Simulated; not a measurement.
# Density of states of CdBr₂

Space group R-3m:H (No. 166). a = 3.950 Å, b = 3.950 Å, c = 18.670 Å, α = 90.00°, β = 90.00°, γ = 120.00°
```json
{"atom": "Cd", "site": "3a", "symmetry": "-3m", "x": "0.0000", "y": "0.0000", "z": "0.0000"}
{"atom": "Br", "site": "6c", "symmetry": "3m", "x": "0.3333", "y": "0.6667", "z": "0.9167"}
```

The runs use the primitive cell with vectors (1.975, 1.140, 6.223), (-1.975, 1.140, 6.223), (0.000, -2.281, 6.223) Å, to which the k mesh refers.

The cell is COD entry 9009124, as deposited and not checked against the literature; nothing was relaxed. Its inner coordinates are ideal values, not refined ones.

The calculation used DFT, PBE, all-electron LAPW, scalar-relativistic.

Numerical set-up: a Γ-centred 7×7×7 k mesh, Fermi–Dirac smearing of 0.02 eV, basis error target 1 meV/atom, no spin polarisation.

(1) Which of the resolved shells contributes most in the top eV of the valence band?

(2) Where is the centre of the filled Cd 4d states between -13 eV and the top of the filled states?

(3) Tabulate the density of states.

Answers

(1) Br 4p, with 95 % of all states there; Cd 4d follows with 4 %.

(2) -6.66 eV from the valence-band top.

(3) States per eV and cell, averaged over 0.4 eV, from -7.3 to 5.7 eV, with energies (bin centres) from the valence-band top; empty bins are left out. The partial columns, the largest 4 alone, are projections on Löwdin-orthogonalised atomic shells (those that the program's projection atoms carry: the occupied ones and, for some elements, an empty d or f shell; other empty shells have no column), summed over atoms of an element. Weights on diffuse s and p shells depend on that basis and aren't pure angular character.
| E (eV) | total | Br 4p | Cd 4d | Cd 5s | Br 4s |
| --- | --- | --- | --- | --- | --- |
| -7.2 | 0.35 | 0.02 | 0.33 | 0.00 | 0.00 |
| -6.8 | 23.98 | 0.70 | 23.10 | 0.02 | 0.14 |
| -6.4 | 0.67 | 0.01 | 0.65 | 0.00 | 0.01 |
| -3.6 | 3.56 | 2.31 | 0.09 | 1.05 | 0.09 |
| -3.2 | 1.45 | 0.96 | 0.03 | 0.36 | 0.09 |
| -2.8 | 1.66 | 1.58 | 0.02 | 0.01 | 0.01 |
| -2.4 | 1.82 | 1.72 | 0.04 | 0.01 | 0.01 |
| -2.0 | 2.46 | 2.33 | 0.04 | 0.02 | 0.01 |
| -1.6 | 4.08 | 3.89 | 0.05 | 0.02 | 0.01 |
| -1.2 | 3.09 | 2.96 | 0.03 | 0.01 | 0.01 |
| -0.8 | 3.81 | 3.64 | 0.11 | 0.01 | 0.00 |
| -0.4 | 5.11 | 4.86 | 0.21 | 0.00 | 0.00 |
| 0.0 | 2.94 | 2.81 | 0.12 | 0.00 | 0.00 |
| 3.2 | 0.03 | 0.01 | 0.00 | 0.02 | 0.00 |
| 3.6 | 0.27 | 0.08 | 0.00 | 0.16 | 0.01 |
| 4.0 | 1.49 | 0.47 | 0.00 | 0.86 | 0.05 |
| 4.4 | 3.21 | 1.07 | 0.00 | 1.84 | 0.08 |
| 5.6 | 0.11 | 0.00 | 0.00 | 0.00 | 0.00 |

Timing: the run behind this (3 atoms in its input) needed 51 s of wall time on one thread (processor not recorded). The program was a development build.
